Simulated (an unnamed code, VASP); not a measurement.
**One calculation of TiTe, two programs**

File INCAR:

```
SYSTEM = TiTe
ALGO = Normal
EDIFF = 1E-7
ENCUT = 520
GGA = PE
ISIF = 2
ISMEAR = -1
ISPIN = 2
LASPH = .True.
LCHARG = .False.
LMAXMIX = 4
LORBIT = 11
LREAL = .False.
LWAVE = .False.
MAGMOM = 1 1 0 0
NBANDS = 30
NELM = 150
PREC = Accurate
SIGMA = 0.1
```

File KPOINTS:

```
k-points
0
Gamma
  7 7 4
  0 0 0
```

POSCAR

```
TiTe
1.0
    3.8339993900      0.0000000000      0.0000000000
   -1.9169997000      3.3203408700      0.0000000000
    0.0000000000      0.0000000000      6.3900000000
Ti Te
2 2
Direct
    0.0000000000      0.0000000000      0.0000000000
    0.0000000000      0.0000000000      0.5000000000
    0.3333333300      0.6666666700      0.2500000000
    0.6666666700      0.3333333300      0.7500000000
```

Input for the unnamed code:

```yaml
crystal:
  lattice:
    - [3.83399939, 0.0, 0.0]
    - [-1.9169997, 3.32034087, 0.0]
    - [0.0, 0.0, 6.39]
  atoms:
    - { symbol: Ti, position: [0.0, 0.0, 0.0], spin: 1.0 }
    - { symbol: Ti, position: [0.0, 0.0, 0.5], spin: 1.0 }
    - { symbol: Te, position: [0.33333333, 0.66666667, 0.25] }
    - { symbol: Te, position: [0.66666667, 0.33333333, 0.75] }
magnetization:
  spin_polarized: true
hamiltonian:
  xc: pbe
  pseudopotentials: { kind: paw }
basis:
  ecutwfc: 420
kpoints:
  mp_grid: { grid: [7, 7, 4] }
scf:
  occupations: { method: fermi_dirac, width: 0.1 }
  lower_state_search: "off"
output:
  forces: true
  stress: true
```

Alike in both runs: task single point; functional PBE; k mesh 7 × 7 × 4; occupations fermi-dirac, width 0.1 eV; collinear spin.

|  | VASP | unnamed code |
| --- | --- | --- |
| version | VASP 6.6.1 | unnamed code |
| potentials or method | VASP PAW PBE potentials, release 64 (Ti_sv, Te) | PAW, plane waves, scalar-relativistic |
| plane-wave cutoff (eV) | 520 | 420 |
| valence electrons in the cell | 36 | 56 |

```tsv
	VASP	unnamed code	unnamed code less VASP
pressure (GPa)	8.8	8.8	+0.02
largest component of the traceless stress (GPa)	3.97	3.96	-0.013
net moment per atom (μB)	0.00	0.00	0.000
```

The two sets of potentials don't hold the same shells in valence. The unnamed code warned: «seeded_moment_not_kept».

Spin-orbit coupling is left out, which matters for the levels of Te.
